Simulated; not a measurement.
## HBr (Cmc2_1), ideal shear of a crystal plane

The calculation used DFT PBEsol, scalar-relativistic, plane waves, PAW. The runs took a 420 eV cutoff, a Γ-centred 5×5×2 mesh and Gaussian smearing (0.05 eV). No spin polarisation. Energies are free energies at this smearing, counted from the undisturbed cell; pressure is positive in compression.

Zero of the scan (relaxed at this level; it needn't be the usual structure):

```
H Br
1.0
    -3.29802   -2.65444    0.00000
     0.00000    0.00000   -5.19607
     6.59604  -10.61776    0.00000
H Br
6 6
Direct
  0.64024 0.19255 0.15347
  0.30690 0.19255 0.48680
  0.97357 0.19255 0.82014
  0.02643 0.69255 0.84656
  0.69310 0.69255 0.17990
  0.35976 0.69255 0.51323
  0.50869 0.98645 0.08769
  0.17536 0.98645 0.42103
  0.84202 0.98645 0.75436
  0.15798 0.48645 0.91234
  0.82464 0.48645 0.24567
  0.49131 0.48645 0.57901
```

The cell holds molecules and no dispersion correction was added, so their binding is poorly described.

The cut lies on the cell's a–b face, a (1 1 0) plane (indices in the standard cell, whose axes needn't be the Cartesian ones shown) of area 22.00 Å², between layers 2.18 Å apart. Vector c is tilted by f times 1·a − 1·b (length 6.702 Å) with the atoms' Cartesian places fixed: one unrelaxed fault a cell. The traction is dγ/du, the slope of γ against the slip u in Å.

| f | γ (mJ/m²) | traction (GPa) |
| --- | --- | --- |
| 0.0000 | 0 | 0.0 |
| 0.0833 | 16 | 0.7 |
| 0.1667 | 98 | 2.7 |
| 0.2500 | 376 | 8.0 |
| 0.3333 | 1061 | 16.8 |
| 0.4167 | 2176 | 21.0 |
| 0.5000 | 3026 | 5.9 |
| 0.5833 | 2689 | -16.5 |
| 0.6667 | 1546 | -21.0 |
| 0.7500 | 595 | -12.3 |
| 0.8333 | 151 | -4.4 |
| 0.9167 | 20 | -0.9 |

Task: Read off the first barrier and the stress needed to climb it, and compare with Frenkel's sinusoid.

Result: The traction changes sign between f = 0.500 and 0.583, so by linear interpolation the first maximum lies at f = 0.522, a slip of 3.50 Å, with γ ≈ 3063 mJ/m², which stands in for the unstable fault energy γ_us, and the steepest sampled slope before it is 21.0 GPa. A sinusoid γ = γ_us sin²(πu/λ) with its maximum there has λ = 7.00 Å and a largest slope πγ_us/λ = 13.7 GPa (1 mJ/m² per Å = 0.01 GPa). The stand-in is too high: the stress and forces give a traction of 7.3 GPa across the line at this point, so it is no saddle, and slip that bends off the line crosses lower.

Task: Is there a metastable fault on this line?

Result: Apart from points where γ returns to about zero, no local minimum shows among the samples, so at this sampling the line offers no fault for a dislocation to split on; a fault can still lie off the line.

The cut is rigid; relaxing the faces lowers these energies and usually the stresses.

Cost: 12 runs of about 1.4 core-minutes in all, on AMD EPYC 9R45 (Zen 5) (shared hosts).